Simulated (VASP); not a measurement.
Here is a VASP 6.6.1 calculation.

The input INCAR:

```
SYSTEM = CuTe
PREC = Accurate
ENCUT = 600
EDIFF = 1E-7
ISMEAR = 0
SIGMA = 0.03
LREAL = .False.
LASPH = .True.
NELM = 80
ALGO = Normal
ISIF = 3
LWAVE = .False.
LCHARG = .False.
GGA = PE
IVDW = 12
IBRION = 2
NSW = 90
EDIFFG = -0.005
```

Contents of KPOINTS:

```
Automatic mesh
0
Gamma
  8 8 4
  0 0 0
```

The input POSCAR:

```
CuTe                                    
1.0
    3.0860591838      0.0000000000      0.0000000000
    0.0000000000      4.0091927784      0.0000000000
    0.0000000000      0.0000000000      6.8903568084
  Cu              Te            
     2     2
Direct
     0.0000000000000000    0.5000000000000000    0.4538235475967158
     0.5000000000000000    0.0000000000000000    0.5461764524032844
     0.0000000000000000    0.0000000000000000    0.2136975560761229
     0.5000000000000000    0.5000000000000000    0.7863024439238769
```

Potentials or basis: VASP PAW PBE potentials, release 64 (Cu, Te).

Command:

```bash
$ cat potpaw_PBE.64/Cu/POTCAR potpaw_PBE.64/Te/POTCAR > POTCAR
$ mpirun -np 1 vasp_std > vasp.out
```

Q: Estimate the dispersion energy per atom.

A: -0.487 eV.

Q: Estimate the relaxed volume.

A: 21.32 Å³/atom.

Q: Predict the band gap on the k mesh.

A: None (metal or under the smearing width).

Q: Predict the relaxed cell.

A: a = 3.087 Å, b = 4.009 Å, c = 6.889 Å, α = 90.00°, β = 90.00°, γ = 90.00°.

Final structure:
```xyz
4
Lattice="3.0870 0.0000 0.0000 0.0000 4.0093 0.0000 0.0000 0.0000 6.8890" Properties=species:S:1:pos:R:3 pbc="T T T"
Cu    0.0000    2.0046    3.1264
Cu    1.5435    0.0000    3.7627
Te    0.0000    0.0000    1.4725
Te    1.5435    2.0046    5.4165
```

The run has no spin-orbit coupling, so splittings on Te are missing.

Cost: the PBE+D3(BJ) cell relaxation behind this (4 atoms in its input) took 2.8 min of wall time on one MPI rank of AMD EPYC 9R45 (Zen 5). The host was shared, so the time is rough.
